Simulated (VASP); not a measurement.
Crystal: CrPbO3.

```
Pb Cr O
1.0
     3.91706    0.00000    0.00000
     0.00000    3.91706    0.00000
     0.00000    0.00000    3.91706
Pb Cr O
1 1 3
Direct
  0.50000 0.50000 0.50000
  0.00000 0.00000 0.00000
  0.50000 0.00000 0.00000
  0.00000 0.50000 0.00000
  0.00000 0.00000 0.50000
```

The cell is a database's computed one.

| Item | Value |
| --- | --- |
| Program | VASP 6.6.1 |
| Task | single point |
| Functional | PBE |
| Potentials or basis | VASP PAW PBE potentials, release 64 (Pb_d, Cr_pv, O) |
| Cutoff | 520 eV |
| k mesh | 7 × 7 × 7 |
| Occupations | fermi-dirac, width 0.05 eV |
| Spin | collinear spin, ferromagnetic start |
| Starting moments | [0.0, 3.0, 0.0, 0.0, 0.0] μB |

On this cell: pressure -4.5 GPa; largest force zero by symmetry; net moment 2.00 μB per cell; site moments Pb -0.01; Cr +2.01; O -0.03 μB; band gap on the k mesh none (metal or under the smearing width).

The same run follows on a disturbed copy (atoms moved at random, drawn with an rms of 0.05 Å):

```
CELL_PARAMETERS angstrom
3.91706 0.00000 0.00000
0.00000 3.91706 0.00000
0.00000 0.00000 3.91706
ATOMIC_POSITIONS crystal
Pb 0.49539 0.49914 0.48556
Cr 0.00834 0.00558 0.00325
O 0.49310 0.00030 0.99981
O 0.00451 0.49924 0.00167
O 0.99944 0.99727 0.50681
```

Problem. What does the disturbed cell give?

Solution. The energy (extrapolated to zero smearing) moves by +2.4 meV/atom; pressure -4.1 GPa; largest force 0.247 eV/Å; net moment 2.00 μB per cell; site moments Pb -0.01; Cr +2.01; O -0.03 μB; band gap on the k mesh none (metal or under the smearing width).

Forces on the atoms (eV/Å):
```
Pb   0.081  0.074  0.108
Cr  -0.060 -0.047 -0.235
O    0.159  0.000  0.171
O   -0.122 -0.065  0.148
O   -0.059  0.037 -0.193
```

Stress tensor (GPa, compression positive):
```
-3.83  0.04  0.11
 0.04 -4.12  0.03
 0.11  0.03 -4.38
```

Caveats: a cell with one magnetic atom can't hold antiferromagnetic order, which such compounds often take; semilocal functionals often make such compounds metallic where correlation or magnetic order opens a gap, which also shifts bond lengths.

Cost: of two timed runs behind this (PBE single point; inputs of 5 atoms), the shorter took 1.7 min of wall time and the longer 12 min, on one MPI rank of Intel Xeon Platinum 8375C (Ice Lake). Launch command: `mpirun -np 1 vasp_std > vasp.out`. The hosts were shared with other jobs.
